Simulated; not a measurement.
A plane-wave DFT run (scalar-relativistic PAW potentials unless the input names others): input and command.

```yaml
crystal:
  lattice:
    - [3.2493987239, 0.0, 0.0]
    - [-1.6246993619, 2.8140618419, 0.0]
    - [0.0, 0.0, 5.2038]
  atoms:
    - { symbol: Zn, position: [0.3748998287, 0.6874499144, 0.0311748716] }
    - { symbol: Zn, position: [0.6666666667, 0.3333333333, 0.5] }
    - { symbol: O, position: [0.3333333333, 0.6666666667, 0.3821] }
    - { symbol: O, position: [0.6666666667, 0.3333333333, 0.8821] }
basis:
  ecutwfc: 420
kpoints:
  mp_grid: { grid: [12, 12, 6] }
hamiltonian:
  xc: pbe
  hubbard: { sites: [{ species: O, l: f, u_eff: 30.0 }] }
scf:
  occupations: { method: gaussian, width: 0.05 }
  max_iter: 80
output:
  forces: true
  eigenvalues: true
  stress: true
```

```bash
dft run input.yaml --threads 2 --pin off --max-ram 5120MiB --backend cpu --events-out ev --progress --plain --runs-dir out
```

What is wrong with this input?

The program refuses it, because of a U on a shell that isn't there (hamiltonian.hubbard: not typed → {"sites": [{"species": "O", "l": "f", "u_eff": 30.0}]}). Without that key it is accepted.

Abridged log:
```
Error: inconsistent input (hamiltonian.hubbard.sites[].l, hamiltonian.hubbard.sites[].shell): the file of O doesn't list 4f, and it can't be added: PBE doesn't bind the shell 4f of the free atom, whose level lies at +1.15 eV. Type an atom or ion with it (hamiltonian.pseudopotentials.projection_atoms), take another file or name another shell
```